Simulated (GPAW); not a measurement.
A run of GPAW 26.7.0 is set up as follows.

Contents of run.py:

```python
from ase.dft.bandgap import bandgap
from ase.io import read, write
from ase.units import GPa
from gpaw import GPAW, PW

atoms = read('ScF3.cif')

calc = GPAW(mode=PW(650),
            xc='PBE',
            kpts={'size': (6, 6, 6), 'gamma': True},
            occupations={'name': 'fermi-dirac', 'width': 0.01},
            setups={'Sc': ':d,3.5'},
            nbands=30,
            convergence={'density': 1e-05, 'energy': 1e-05},
            maxiter=150,
            txt='gpaw.txt')
atoms.calc = calc
energy = atoms.get_potential_energy()
forces = atoms.get_forces()
stress = atoms.get_stress()
calc.write('gs.gpw')
write('result.traj', atoms)
print(f'Energy: {energy:.6f} eV')
print('Forces (eV/A):')
print(forces.round(4))
print('Stress (GPa):', (stress / GPa).round(3))
print('Fermi level:', round(calc.get_fermi_level(), 4), 'eV')
print(f'Gap: {bandgap(calc)[0]:.4f} eV, direct: {bandgap(calc, direct=True)[0]:.4f} eV')
```

Contents of ScF3.cif:

```cif
data_ScF3
_cell_length_a 3.90246404
_cell_length_b 3.90246404
_cell_length_c 3.90246404
_cell_angle_alpha 90.00000000
_cell_angle_beta 90.00000000
_cell_angle_gamma 90.00000000
_space_group_name_H-M_alt 'Pm-3m'
_space_group_name_Hall '-P 4 2 3'
_space_group_IT_number 221
loop_
_space_group_symop_operation_xyz
'x,y,z'
'-x,-y,-z'
'-y,x,z'
'y,-x,-z'
'-x,-y,z'
'x,y,-z'
'y,-x,z'
'-y,x,-z'
'x,-y,-z'
'-x,y,z'
'-y,-x,-z'
'y,x,z'
'-x,y,-z'
'x,-y,z'
'y,x,-z'
'-y,-x,z'
'z,x,y'
'-z,-x,-y'
'z,-y,x'
'-z,y,-x'
'z,-x,-y'
'-z,x,y'
'z,y,-x'
'-z,-y,x'
'-z,x,-y'
'z,-x,y'
'-z,-y,-x'
'z,y,x'
'-z,-x,y'
'z,x,-y'
'-z,y,x'
'z,-y,-x'
'y,z,x'
'-y,-z,-x'
'x,z,-y'
'-x,-z,y'
'-y,z,-x'
'y,-z,x'
'-x,z,y'
'x,-z,-y'
'-y,-z,x'
'y,z,-x'
'-x,-z,-y'
'x,z,y'
'y,-z,-x'
'-y,z,x'
'x,-z,y'
'-x,z,-y'
loop_
_atom_site_label
_atom_site_type_symbol
_atom_site_symmetry_multiplicity
_atom_site_Wyckoff_symbol
_atom_site_fract_x
_atom_site_fract_y
_atom_site_fract_z
_atom_site_occupancy
Sc1 Sc 1 a 0.0000000000 0.0000000000 0.0000000000 1
F1 F 3 d 0.0000000000 0.0000000000 0.5000000000 1
```

Potentials or basis: GPAW PAW data sets (gpaw-data 1.2.1), pw.

Command:

```sh
$ OMP_NUM_THREADS=1 python run.py
```

(1) Estimate the band gap on the k mesh.

(2) Estimate the pressure.

Results:

(1) 7.91 eV, indirect (least direct gap 8.47 eV).

(2) 18.2 GPa.

Caveat: the cutoff is short for stress and forces, so pressures can be off by a GPa or more.

Time and hardware: the PBE+U single point behind this (4 atoms in its input) took 19 s on one thread of Arm Neoverse V2. The host was shared with other jobs.
